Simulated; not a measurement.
Equation of state of YPd₃ from a dense series

```
CELL_PARAMETERS angstrom
4.06800 0.00000 0.00000
0.00000 4.06800 0.00000
0.00000 0.00000 4.06800
ATOMIC_POSITIONS crystal
Y 0.00000 0.00000 0.00000
Pd 0.00000 0.50000 0.50000
Pd 0.50000 0.00000 0.50000
Pd 0.50000 0.50000 0.00000
```

Atoms are numbered in the order listed.

The geometry is COD entry 1522384, unchecked; take it as a test cell.

Spin polarisation is left out, and whether a magnetic state lies lower isn't shown here.

These are results of an electronic-structure code, DFT, LDA, all-electron LAPW, scalar-relativistic, not measurements.

Numerical set-up: a Γ-centred 8×8×8 k mesh, Fermi–Dirac smearing of 0.05 eV, basis error target 1 meV/atom, no spin polarisation.

The cell is scaled evenly. Fractional coordinates are held (clamped ions).

| V (Å³/atom) | P (GPa) |
| --- | --- |
| 16.157 | 0.28 |
| 16.493 | -2.92 |
| 16.662 | -4.38 |
| 16.830 | -5.75 |
| 16.998 | -7.05 |
| 17.167 | -8.26 |
| 17.503 | -10.49 |
| 17.840 | -12.45 |

**Question.** Fit a third-order Birch–Murnaghan curve to the pressures.

**Answer.** P = (3B0/2)(y^(7/2) − y^(5/2))[1 + (3/4)(B0′ − 4)(y − 1)] with y = (V0/V)^(2/3) fits within 0.01 GPa for V0 = 16.185 Å³/atom, B0 = 161.7 GPa and B0′ = 4.84.

**Question.** Predict the pressure at the withheld volume, 15.820 Å³/atom.

**Answer.** There y = 1.0153, so the fit gives 3.89 GPa; the run gave 3.90 GPa.

Run times: 9 timed runs behind this (inputs of 4 atoms) took 55 to 92 s of wall time each (median 80 s), on one thread of Arm Neoverse V1. Launch command: `dft run input.yaml --threads 1 --pin off --max-ram 4096MiB --backend cpu --events-out ev --progress --plain --runs-dir out`. The hosts were shared, and the program was a development build.
